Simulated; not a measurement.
CdTe (P6_3mc) from a database structure, relaxed with r2SCAN, was run under altered settings. All numbers are computed, without spin polarisation but where a row says otherwise.

```
Cd Te
1.0
     4.63409    0.00000    0.00000
    -2.31704    4.01324    0.00000
     0.00000    0.00000    7.59630
Cd Te
2 2
Direct
  0.33333 0.66667 0.00027
  0.66667 0.33333 0.50027
  0.33333 0.66667 0.37473
  0.66667 0.33333 0.87473
```

The base run's other keys:
```yaml
kpoints:
  mp_grid: { grid: [6, 6, 2] }
hamiltonian:
  xc: hse06
scf:
  occupations: { method: fixed }
  n_extra_bands: 5
```

It takes 14 iterations with 2779 plane waves at 420 eV and 14 k points, and leaves a mean stress of +0.03 GPa. The gap over this mesh is 1.548 eV. It ran on 4 threads of Arm Neoverse N1 (shared host).

Outcomes, with energy and stress as changes against the base:
```
                                    setting            outcome  ΔF (meV/atom)  Δ mean stress (GPa)  gap on the mesh (eV)  iterations  wall time
   PBE hybrid, exx coeff 0.1, omega 0.3 1/Å          converged              –                 +0.6                 0.964          13       63 s
PBE hybrid, exx coeff 0.5, omega 0.2078 1/Å          converged              –                 -0.7                 2.509          19       86 s
  PBE hybrid, exx coeff 0.05, omega 0.3 1/Å          converged              –                 +0.8                 0.829          11       60 s
  PBE hybrid, exx coeff -0.2, omega 0.1 1/Å            refused              –                    –                     –           –     0.03 s
      scf.convergence.dr2_threshold: 0.0001  converged, warned            0.0                  0.0                 1.548          18       81 s
```
A dash marks a value that wasn't obtained or can't be compared. Stress is positive in compression. The base took 71 s. The base's mesh is coarse for a hybrid, so its own values aren't converged.

- PBE hybrid, exx coeff 0.1, omega 0.3 1/Å. That is 10 % exact exchange, screened with ω = 0.3 1/Å, against HSE06's 25 % screened at 0.208 1/Å. The mean stress moves by +0.6 GPa and the gap on the mesh by -0.584 eV (to 0.964). Totals of different functionals aren't comparable.
- PBE hybrid, exx coeff 0.5, omega 0.2078 1/Å. That is 50 % exact exchange, screened with ω = 0.2078 1/Å, against HSE06's 25 % screened at 0.208 1/Å. The mean stress moves by -0.7 GPa and the gap on the mesh by +0.961 eV (to 2.509). Totals of different functionals aren't comparable.
- PBE hybrid, exx coeff 0.05, omega 0.3 1/Å. That is 5 % exact exchange, screened with ω = 0.3 1/Å, against HSE06's 25 % screened at 0.208 1/Å. The mean stress moves by +0.8 GPa and the gap on the mesh by -0.719 eV (to 0.829). Totals of different functionals aren't comparable.
- PBE hybrid, exx coeff -0.2, omega 0.1 1/Å. It is rejected at once. Error: invalid value for `hamiltonian.xc.exx.coeff`: must be finite and in (0, 1]; got -0.2
- scf.convergence.dr2_threshold: 0.0001. It converges in 18 iterations against the base's 14. Even so loose a threshold leaves the results unchanged here, which can't be counted on. Warned: force scf threshold loose.

Within 1 meV an atom, 0.1 GPa and 0.005 eV of the base stay: scf.convergence.dr2_threshold: 0.0001.

Spin-orbit coupling is left out, which matters wherever the heavy atoms make up the band edges.

The meshes of the hybrids are coarse, so their gaps aren't converged to the digits shown.
